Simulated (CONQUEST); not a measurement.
# ZrS2 (P-3m1) in CONQUEST: a series of runs

The runs below take ZrS2 through single point, with PBE.

Program: CONQUEST 1.3. These are calculated values, not measurements. Logs are shortened: lines on timing, memory, paths and dates and some standing lists are left out, and cuts for length are marked.

**Experimental background.**

“Stress-Tuned Optical Transitions in Layered 1T-MX2 (M= Hf, Zr, Sn; X= S, Se) Crystals”, 2022, arxiv:2210.12074 quotes, for a bulk crystal of ZrS2: band gap 1.68 eV (indirect).

How close the calculation comes is told below.

### Step 1. The crystal as given

Symmetry: P-3m1, No. 164, trigonal system. Conventional cell: a = 3.691 Å, b = 3.691 Å, c = 6.041 Å, α = 90.00°, β = 90.00°, γ = 120.00°. Around Zr (site symmetry -3m) lie 6 S at 2.57 Å. S (site symmetry 3m) is surrounded by 3 Zr at 2.57 Å.

The cell is a database's computed one.

### Step 2. Single point, PBE

The input, Conquest_input:

```
IO.Title ZrS2
IO.Coordinates coords.dat
IO.FractionalAtomicCoords T
IO.Iprint 2
IO.Iprint_init 1
General.NumberOfSpecies 2
General.PseudopotentialType hamann
AtomMove.TypeOfRun static
AtomMove.FullStress T
Grid.GridCutoff 120
DM.SolutionMethod diagon
Diag.MPMesh T
Diag.GammaCentred T
Diag.MPMeshX 3
Diag.MPMeshY 2
Diag.MPMeshZ 2
Diag.kT 0.00183747
minE.SCTolerance 1e-6
SC.MaxIters 100
IO.AtomChargeOutput T
%block ChemicalSpeciesLabel
1 91.220 Zr
2 32.070 S
%endblock
```

The input, coords.dat:

```
    6.9757020407     0.0000000000     0.0000000000
    0.0000000000    11.4159810467     0.0000000000
    0.0000000000     0.0000000000    12.0822703515
6
  0.0000000000   0.0000000000   0.0000000000 1 T T T
  0.5000000000   0.0000000000   0.5000000000 1 T T T
  0.0000000000   0.2379099700   0.6666666670 2 T T T
  0.5000000000   0.2379099700   0.1666666670 2 T T T
  0.0000000000   0.7620900300   0.3333333330 2 T T T
  0.5000000000   0.7620900300   0.8333333330 2 T T T
```

Potentials or basis: PseudoDojo NC PBE, SZP, grid cutoff 120 Ha.

Run with:

```sh
OMP_NUM_THREADS=1 Conquest
```

The program printed:

```text
Simulation cell dimensions:     6.9757 a0 x    11.4160 a0 x    12.0823 a0

      Atomic coordinates (a0)
         Atom         X         Y         Z  Species
            1    0.0000    0.0000    0.0000        1
            2    3.4879    0.0000    6.0411        1
            3    0.0000    2.7160    8.0548        2
            4    3.4879    2.7160    2.0137        2
            5    0.0000    8.7000    4.0274        2
            6    3.4879    8.7000   10.0686        2

         Monkhorst-Pack mesh:   3 x   2 x   2 gamma-centred
        This calculation includes non-local pseudopotentials,
         with a maximum core radius of      8.21534024

    Job title: ZrS2
    Job to be run: static calculation

[... 5 lines left out ...]
      Using Fermi-Dirac smearing

    Integration grid size:     36 x   60 x   60

    Integration grid spacing:  0.194 a0 x 0.190 a0 x 0.201 a0

    Number of species:  2
    --------------------------------------------------------
    |   #  mass (au)  Charge (e)  SF Rad (a0)  NSF  Label  |
    --------------------------------------------------------
    |   1     91.220      12.000        8.458   13  Zr     |
    |   2     32.070       6.000        6.444    9  S      |
    --------------------------------------------------------
          SCF tolerance:                 0.00000100
          SCF iterations:               100

    The functional used will be GGA PBE96

           radial cut-off to be used is taken to be max PAO cut-off radius for this species:    8.215340

           greatest ang. mom. for making density from PAOs:  2

           radial cut-off to be used is taken to be max PAO cut-off radius for this species:    6.083497

           greatest ang. mom. for making density from PAOs:  2
    Minimum blocs/proc is     2025. Maximum blocs/proc is     2025
    set_atom_dens: In set_atomic_density, electrons :      48.000000000000
 matrix_size & matrix_size_padH =           62          62

    Screened ion int: energy:    -106.256327914285 Ha

    new_SC_potl: Starting.  Tolerance:  0.10000E-05

    PulayMixSC: Starting Pulay mixing, A_up =  0.500 A_dn =  0.500
    PulayMixSC: Spin non-polarised calculation.
          Harris-Foulkes Energy            :      -145.706878558600010 Ha
          (TS=0 as O(N) or entropic contribution is negligible)
          DFT Total Energy                 :      -145.506612239238052 Ha
          Total number of electrons        :        47.999999999999346
    PulayMixSC: Pulay iteration     1 residual:              0.33876E-02
          Harris-Foulkes Energy            :      -145.663741060453361 Ha
          GroundState Energy (E-(1/2)TS)   :      -145.663921020737092 Ha
          Free Energy (E-TS)               :      -145.664100981020823 Ha
          DFT Total Energy                 :      -145.517657499859240 Ha
          Total number of electrons        :        48.000032111367275
    PulayMixSC: Pulay iteration     2 residual:              0.22468E-02
          Harris-Foulkes Energy            :      -145.640485458830653 Ha
          (TS=0 as O(N) or entropic contribution is negligible)
          DFT Total Energy                 :      -145.612758256959836 Ha
          Total number of electrons        :        48.000044175776452
    PulayMixSC: Pulay iteration     3 residual:              0.98510E-03
          Harris-Foulkes Energy            :      -145.634156766264709 Ha
          GroundState Energy (E-(1/2)TS)   :      -145.634158069077955 Ha
          Free Energy (E-TS)               :      -145.634159371891229 Ha
          DFT Total Energy                 :      -145.633477470047609 Ha
          Total number of electrons        :        48.000056439906459
    PulayMixSC: Pulay iteration     4 residual:              0.32281E-03
          Harris-Foulkes Energy            :      -145.634057366749801 Ha
          GroundState Energy (E-(1/2)TS)   :      -145.634058604496772 Ha
          Free Energy (E-TS)               :      -145.634059842243744 Ha
          DFT Total Energy                 :      -145.633948834242119 Ha
          Total number of electrons        :        48.000069897506357
    PulayMixSC: Pulay iteration     5 residual:              0.70399E-04
          Harris-Foulkes Energy            :      -145.634024877835344 Ha
          GroundState Energy (E-(1/2)TS)   :      -145.634025865158861 Ha
          Free Energy (E-TS)               :      -145.634026852482350 Ha
          DFT Total Energy                 :      -145.634023202858657 Ha
          Total number of electrons        :        48.000069366570173
    PulayMixSC: Pulay iteration     6 residual:              0.10027E-04
          Harris-Foulkes Energy            :      -145.634024537573822 Ha
          GroundState Energy (E-(1/2)TS)   :      -145.634025527166443 Ha
          Free Energy (E-TS)               :      -145.634026516759093 Ha
          DFT Total Energy                 :      -145.634023780839527 Ha
          Total number of electrons        :        48.000068357892253
    PulayMixSC: Pulay iteration     7 residual:              0.57764E-05
          Harris-Foulkes Energy            :      -145.634024187262156 Ha
          GroundState Energy (E-(1/2)TS)   :      -145.634025193690604 Ha
          Free Energy (E-TS)               :      -145.634026200119081 Ha
          DFT Total Energy                 :      -145.634024187191130 Ha
          Total number of electrons        :        48.000068211362390
    PulayMixSC: Pulay iteration     8 residual:              0.19981E-06
    PulayMixSC: Reached SCF tolerance of  0.19981E-06 after      8 iterations
      | Number of electrons      =        48.000068
      |* band energy as 2Tr[K.H] =       -36.117681883031416 Ha
      |  screened ion-ion energy =      -106.256327914284526 Ha
      |  Ha correction           =         0.767984602915384 Ha
      |  XC correction           =        -4.027999503742112 Ha
      | GS Energy as E-(1/2)TS   =      -145.634025193690604 Ha
      | Free Energy as E-TS      =      -145.634026200119081 Ha
      |* Harris-Foulkes energy   =      -145.634024187262156 Ha
      |* DFT total energy        =      -145.634024187191130 Ha
      |  estimated accuracy      =        -0.000000000071026 Ha

    force: Forces on atoms (Ha/a0)
    force:  Atom   X              Y              Z
    force:     1  -0.0000000000  -0.0000000000  -0.0000000000
    force:     2   0.0000000000   0.0000000000   0.0000000000
    force:     3  -0.0000000000   0.0094236788  -0.0004353574
    force:     4   0.0000000000   0.0094236788  -0.0004353574
    force:     5   0.0000000000  -0.0094236788   0.0004353574
    force:     6   0.0000000000  -0.0094236788   0.0004353574

    force: Maximum force :        0.00942368(Ha/a0) on atom         4 in y direction
    force: Force Residual:        0.00770261 Ha/a0
    force: Total stress:         -2.31411625     0.00000000     0.00000000 GPa
                             0.00000000    -3.16484553     0.14881106
                             0.00000000     0.14881106    -1.09971465
    force: Average pressure:      2.19289215 GPa

    force: Finished force
    get_E_and_F: Change in energy during last step of electronic optimisation:  0.35031E-06

    BIBLIOGRAPHY: Please consider citing the following references in the conquest.bib file

    CONQUEST:         Bowler2002pt, Miyazaki2004, Nakata2020
    Basis:            Bowler2019
    DM:               Bowler:2006xr
    Pseudopotentials: Hamann2013, Bowler2019
    XC functional:    Perdew1996
```

It took 25 s on 1 thread of Intel Xeon Platinum 8488C (Sapphire Rapids), shared host; peak memory 0.58 GiB.

The run converged, but some of its settings lie outside the range that counts as converged, so its numbers aren't taken as properties of the crystal.

What came out:

```yaml
Free_energy: -3962.9037 eV
Pressure: 2.2 GPa
Largest_force: 0.485 eV/Å
Band_gap_on_the_k_mesh: 0.81 eV
Mulliken_charges: Zr +0.78; S -0.39 e
```

Caveat: the k mesh is coarse (spacing up to 0.57 Å⁻¹), so the values aren't converged; the atomic basis is small; Mulliken charges move with the basis; the box holds several primitive cells, so bands are folded and the points are those of the box's own zone; an odd mesh through Γ misses points on the zone boundary, where band edges often lie; this functional lacks dispersion, which binds the layers, so the pressure and a relaxed spacing across them are unreliable; the basis of atomic orbitals isn't converged, which shifts pressures, moduli and gaps.

### Step 3. Single point, PBE

Changes to Conquest_input since step 2:

```diff
@@ -13,5 +13,5 @@
 Diag.GammaCentred T
-Diag.MPMeshX 3
-Diag.MPMeshY 2
-Diag.MPMeshZ 2
+Diag.MPMeshX 4
+Diag.MPMeshY 3
+Diag.MPMeshZ 3
 Diag.kT 0.00183747
```

coords.dat is that of step 2.

Potentials or basis: PseudoDojo NC PBE, SZP, grid cutoff 120 Ha.

Run with:

```sh
OMP_NUM_THREADS=1 Conquest
```

Wall time 29 s (1 thread of Intel Xeon Platinum 8488C (Sapphire Rapids), shared host); peak memory 0.58 GiB.

It converged, with:

```yaml
Free_energy: -3963.0231 eV
Pressure: 1.9 GPa
Largest_force: 0.500 eV/Å
Band_gap_on_the_k_mesh: 0.89 eV
Mulliken_charges: Zr +0.77; S -0.39 e
```

Forces in eV/Å, atoms in the order of the input:
```
Zr   0.000  0.000  0.000
Zr   0.000  0.000  0.000
S    0.000  0.500  0.010
S    0.000  0.500  0.010
S    0.000 -0.500 -0.010
S    0.000 -0.500 -0.010
```

Stress tensor (GPa, compression positive):
```
1.56 0.00 0.00
0.00 3.13 0.06
0.00 0.06 1.01
```

Levels at points of the mesh, in eV from the valence-band top:
| k point | band 22 | band 23 | band 24 | band 25 | band 26 | band 27 |
| --- | --- | --- | --- | --- | --- | --- |
| (0.00, 0.00, 0.00) | -0.09 | -0.09 | 0.00 | 0.99 | 1.23 | 1.24 |
| (0.50, 0.00, 0.00) | -2.20 | -1.23 | -1.23 | 1.86 | 1.86 | 2.70 |

Caveat: the k mesh is coarse (spacing up to 0.43 Å⁻¹), so the values aren't converged; the atomic basis is small; Mulliken charges move with the basis; the box holds several primitive cells, so bands are folded and the points are those of the box's own zone; an odd mesh through Γ misses points on the zone boundary, where band edges often lie; this functional lacks dispersion, which binds the layers, so the pressure and a relaxed spacing across them are unreliable; the basis of atomic orbitals isn't converged, which shifts pressures, moduli and gaps.

### Step 4. Single point, PBE

Changes to Conquest_input since step 3:

```diff
@@ -13,3 +13,3 @@
 Diag.GammaCentred T
-Diag.MPMeshX 4
+Diag.MPMeshX 5
 Diag.MPMeshY 3
```

coords.dat is that of step 3.

Run with:

```sh
OMP_NUM_THREADS=1 Conquest
```

Wall time 35 s (1 thread of Intel Xeon Platinum 8488C (Sapphire Rapids), shared host); peak memory 0.58 GiB.

Results (log left out):

| Property | Result |
| --- | --- |
| Free energy | -3963.0552 eV |
| Pressure | 1.8 GPa |
| Largest force | 0.500 eV/Å |
| Band gap on the k mesh | 0.90 eV |
| Mulliken charges | Zr +0.77; S -0.39 e |

Forces on the atoms (eV/Å):
```
Zr   0.000  0.000  0.000
Zr   0.000  0.000  0.000
S    0.000  0.500  0.001
S    0.000  0.500  0.001
S    0.000 -0.500 -0.001
S    0.000 -0.500 -0.001
```

Stress tensor (GPa, compression positive):
```
1.31 0.00 0.00
0.00 3.13 0.00
0.00 0.00 1.06
```

Caveat: the atomic basis is small; Mulliken charges move with the basis; an odd mesh through Γ misses points on the zone boundary, where band edges often lie; this functional lacks dispersion, which binds the layers, so the pressure and a relaxed spacing across them are unreliable; the basis of atomic orbitals isn't converged, which shifts pressures, moduli and gaps.

### Step 5. Single point, PBE

Changes to Conquest_input since step 4:

```diff
@@ -13,5 +13,5 @@
 Diag.GammaCentred T
-Diag.MPMeshX 5
-Diag.MPMeshY 3
-Diag.MPMeshZ 3
+Diag.MPMeshX 6
+Diag.MPMeshY 4
+Diag.MPMeshZ 4
 Diag.kT 0.00183747
```

coords.dat is that of step 4.

Run with:

```sh
OMP_NUM_THREADS=1 Conquest
```

Run time: 47 s. Hardware: 1 thread of Intel Xeon Platinum 8488C (Sapphire Rapids), shared host; peak memory 0.59 GiB.

The run converged. Its results:

```yaml
Free_energy: -3963.0695 eV
Pressure: 1.8 GPa
Largest_force: 0.502 eV/Å
Band_gap_on_the_k_mesh: 0.84 eV
Mulliken_charges: Zr +0.77; S -0.39 e
```

Forces in eV/Å, atoms in the order of the input:
```
Zr   0.000  0.000  0.000
Zr   0.000  0.000  0.000
S    0.000  0.502 -0.001
S    0.000  0.502 -0.001
S    0.000 -0.502  0.001
S    0.000 -0.502  0.001
```

Stress tensor (GPa, compression positive):
```
 1.13  0.00  0.00
 0.00  3.14 -0.01
 0.00 -0.01  1.09
```

Caveat: the atomic basis is small; Mulliken charges move with the basis; this functional lacks dispersion, which binds the layers, so the pressure and a relaxed spacing across them are unreliable; the basis of atomic orbitals isn't converged, which shifts pressures, moduli and gaps.

### Step 6. The runs side by side

| k mesh | mesh quality | gap on the mesh (eV) | pressure (GPa) | largest force (eV/Å) |
| --- | --- | --- | --- | --- |
| 4 × 3 × 3 | coarse | 0.89 | 1.9 | 0.50 |
| 5 × 3 × 3 | not flagged | 0.90 | 1.8 | 0.50 |
| 6 × 4 × 4 | not flagged | 0.84 | 1.8 | 0.50 |

Alike in all rows: task single point; level PBE; potentials or basis PseudoDojo NC PBE, SZP, grid cutoff 120 Ha; no spin polarisation; cell as given; smearing fermi-dirac 0.05 eV.

Caveats: some runs use coarse meshes; the atomic basis is small; this functional lacks dispersion, which binds the layers, so the pressure and a relaxed spacing across them are unreliable; the basis of atomic orbitals isn't converged, which shifts pressures, moduli and gaps; an odd mesh through Γ misses points on the zone boundary, where band edges often lie (some runs); the box holds several primitive cells, so bands are folded and the points are those of the box's own zone (some runs).

Absolute energies hang on the potentials; compare differences alone.

### Step 7. Against experiment

Step 4. The gap isn't set beside the measured one, since this odd mesh misses points on the zone boundary.

Step 5. Measured gap of ZrS2: 1.68 eV (indirect; quoted in “Stress-Tuned Optical Transitions in Layered 1T-MX2 (M= Hf, Zr, Sn; X= S, Se) Crystals”, 2022, arxiv:2210.12074). This calculation gives 0.84 eV (-0.84 eV). Spin-orbit coupling on Zr is left out. The value is that of PBE in an atomic basis (PseudoDojo NC PBE, SZP, grid cutoff 120 Ha), whose error adds to the functional's, on a finite k mesh, which can miss the band edges, without temperature or zero-point motion. Semilocal functionals fall short of measured gaps as a rule. The cell is a database's relaxed one, not the measured one, which moves gaps too.
